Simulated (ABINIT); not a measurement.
TiSeS:

```xyz
3
Lattice="3.4883 0.0000 0.0000 -1.7441 3.0209 0.0000 0.0000 0.0000 6.1819" Properties=species:S:1:pos:R:3 pbc="T T T"
Se    1.7441    1.0070    1.5035
Ti    0.0000    2.0140    6.0952
S     0.0000    0.0000    4.7651
```

The cell comes from a database or a generator and needn't be the stable form of this composition.

```yaml
Program: ABINIT 10.8.3 (patched build)
Task: relaxation of cell and atoms
Functional: LDA
Potentials_or_basis: PseudoDojo NC SR LDA v0.4.1 standard
Cutoff: 1170 eV
k_mesh: 7 × 7 × 4
Occupations: fermi-dirac, width 0.05 eV
Spin: no spin polarisation
```

At the start: pressure -5.2 GPa; volume 21.71 Å³/atom.

Q: How do energy, volume and symmetry change on relaxing?

A: Over 13 steps the energy falls by 42.8 meV/atom and the volume is 18.64 Å³/atom (-14.1 %); space group P3m1 (No. 156, to 0.05 Å).

Step by step:
```
step  energy change (eV)  largest force (eV/Å)  pressure (GPa)  volume (Å³)
   1              0.0000                0.3000           -5.20        65.14
   2             -0.0320                0.1391           -3.85        64.11
   3             -0.0701                0.4435            0.24        61.30
   4             -0.0741                0.4000            0.10        61.23
   5             -0.0899                0.1205           -0.31        60.16
   6             -0.0910                0.1061           -0.34        60.11
   7             -0.1108                0.4569           -0.01        57.68
   8             -0.1153                0.4815            0.03        56.99
   9             -0.1228                0.3583            0.20        55.31
  10             -0.1266                0.2151           -0.15        55.91
  11             -0.1283                0.0186           -0.11        56.00
  12             -0.1283                0.0011           -0.02        55.96
  13             -0.1283                0.0004            0.00        55.93
```

Final structure:
```xyz
3
Lattice="3.3722 0.0000 0.0000 -1.6861 2.9204 0.0000 0.0000 0.0000 5.6795" Properties=species:S:1:pos:R:3 pbc="T T T"
Se    1.6861    0.9735    1.5229
Ti    0.0000    1.9469    5.5954
S     0.0000    0.0000    4.2408
```

The LDA cell relaxation behind this (3 atoms in its input) took 16 min of wall time on 4 MPI ranks of Intel Xeon Platinum 8488C (Sapphire Rapids). Command: `mpirun --bind-to none -np 4 abinit run.abi > log 2>&1`. The host was shared with other jobs, which can slow a run.
